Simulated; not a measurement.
CaSi₂Ni₂, a database entry at a rescaled volume

```
CELL_PARAMETERS angstrom
0.00000 4.01749 0.00000
4.01749 0.00000 0.00000
2.00874 2.00874 -4.87298
ATOMIC_POSITIONS crystal
Ni 0.25000 0.75000 0.50000
Ni 0.75000 0.25000 0.50000
Si 0.37110 0.37110 0.25780
Si 0.62890 0.62890 0.74220
Ca 0.00000 0.00000 0.00000
```

Level: PBE, no spin polarisation; 420 eV; 9×9×9 Γ-centred mesh; fermi-dirac occupations (width 0.1 eV); the program, fixed geometry.

- Stress: The pressure is -2.2 GPa (compression positive), so with the atoms held at these fractions the cell would first shrink.
- Electronic structure: It is a metal, with about 3.2 states/eV a cell as the mean within 0.25 eV of the Fermi level, mostly Ni d (47 %) and Si p (35 %).
- Formation energy: -0.64 eV an atom against the elements' usual phases (free molecules for gases, crystals otherwise, with no correction for O₂ or N₂), so it is bound against them; other compounds may still compete. Relaxing would lower it.
- Forces: The largest is on Si3 (and as large on other atoms): 0.18 eV/Å, components (0.00, 0.00, -0.18). It makes 60° with the line to a nearest neighbour, Ni1 at 2.33 Å.
- Charges: Bader charges in e: Ca +1.34, Si -0.20, Ni -0.47. In the mean Ca gives up most and Ni takes most.

Origin: a database entry at a rescaled volume. Caveats: no spin polarisation, so a magnetic state may lie lower.

The run behind this (5 atoms in its input) took 57 s on one thread (processor not recorded). The program was a development build.
